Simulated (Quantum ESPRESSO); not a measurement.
Runs of Quantum ESPRESSO 7.5 on AlP. It takes space group P6_3mc (No. 186, hexagonal). Conventional cell: a = 3.863 Å, b = 3.863 Å, c = 6.341 Å, α = 90.00°, β = 90.00°, γ = 120.00°. Around P (site symmetry 3m) lie 4 Al at 2.37 to 2.38 Å. Al (site symmetry 3m) has 4 P at 2.37 to 2.38 Å as nearest neighbours. Measurements of this composition are mostly on another form, of space group No. 216.

```csv
task,level,potentials or basis,k mesh,cutoff (eV),form of the LDA correlation,SCF threshold,symmetry,gap on the mesh (eV),pressure (GPa),V0 of scaled cells (Å³/atom),B0 (GPa)
equation of state,LDA,GBRV 1.5 LDA,8 × 8 × 4,612,PZ81,8e-10 Ry,-,-,-,(c),90
band structure,LDA,GBRV 1.5 LDA,8 × 8 × 4,612,PZ81,8e-10 Ry,-,1.79,(a),-,-
band structure,PBEsol,GBRV 1.5 PBEsol,8 × 8 × 4,612,-,8e-10 Ry,-,1.82,-0.3,-,-
band structure,r2SCAN,SG15 PBE 1.2,6 × 6 × 3,1020,-,1e-08 Ry,off,2.30,(b),-,-
equation of state,PBEsol,GBRV 1.5 PBEsol,8 × 8 × 4,612,-,8e-10 Ry,-,-,-,20.43,87
```

Alike in all rows: no spin polarisation; cell as given; smearing fermi-dirac 0.05 eV.

**Question.** Fill in the values left out.

**Answer.** (a) -1.9; (b) 0.9; (c) 20.04.

Caveats: the cell was scaled at fixed shape and fractional positions, which overstates the stiffness of a crystal with free parameters, most of all of layers and chains (some runs); some levels on the path didn't converge (some runs); the potentials were made for another functional, which shifts forces and pressure (some runs).

The runs don't all hold the same shells in valence.

Runs at the PBE level aren't shown here.

Wall times with 4 atoms in the input: PBEsol band structure, 59 s; LDA band structure, 59 s; LDA equation of state, 96 s; PBEsol equation of state, 1.7 min; r2SCAN band structure, 8.2 min. They ran on 2 MPI ranks of Arm Neoverse V1. The times give a sense of scale, and aren't a controlled comparison. The hosts were shared with other jobs, which can slow a run.
